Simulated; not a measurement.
# TlI: a single-point run

The task is a single-point run on TlI. The structure is shown as the input types it.

Computed with an electronic-structure code (DFT, PBE, all-electron PAW with datasets made for the crystal, scalar-relativistic, unless a step's input says otherwise).

## 1. The starting structure

Symmetry: P4mm, No. 99, tetragonal system. The conventional cell has a = 4.198 Å, b = 4.198 Å, c = 4.198 Å, α = 90.00°, β = 90.00°, γ = 90.00°. Tl (site symmetry 4mm) is surrounded by 8 I at 3.59 to 3.68 Å. I (site symmetry 4mm) is surrounded by 8 Tl at 3.59 to 3.68 Å.

Coordinates:

```
CELL_PARAMETERS angstrom
4.19800 0.00000 0.00000
0.00000 4.19800 0.00000
0.00000 0.00000 4.19800
ATOMIC_POSITIONS crystal
Tl 0.00000 0.00000 0.01906
I 0.50000 0.50000 0.50000
```

## 2. The calculation

input.yaml

```yaml
crystal:
  lattice:
    - [4.198, 0.0, 0.0]
    - [0.0, 4.198, 0.0]
    - [0.0, 0.0, 4.198]
  atoms:
    - { symbol: Tl, position: [0.0, 0.0, 0.0190566937] }
    - { symbol: I, position: [0.5, 0.5, 0.5] }
kpoints:
  mp_grid: { grid: [6, 6, 6] }
scf:
  occupations: { method: gaussian, width: 1.0 }
  max_iter: 75
hamiltonian:
  xc: pbe
  pseudopotentials: { kind: all_electron, datasets: crystal }
output:
  forces: true
  stress: true
  eigenvalues: true
  efg: { contact_densities: true }
```

Launch:

```console
dft run input.yaml --threads 1 --pin off --max-ram 2048MiB --backend cpu --events-out ev --progress --plain --runs-dir out
```

**Question.** How will this run end, and is anything wrong with its input?

The program finished normally, with warnings (crystal datasets made, gradients without spin orbit). Convergence says nothing about whether the input makes sense.

The suspect setting: scf.occupations.method is gaussian; scf.occupations.width is 1.0. Occupations are smeared over electronvolts, wider than many features of the bands.

The test: set scf.occupations.method to fermi_dirac and scf.occupations.width to 0.03.

Time and hardware: of two timed runs behind this (inputs of 2 atoms), the shorter needed 8.2 s of wall time and the longer 8.3 s, on one thread of AMD EPYC 7R43 (Zen 3). The hosts were shared, so the times are rough. The program was a development build.
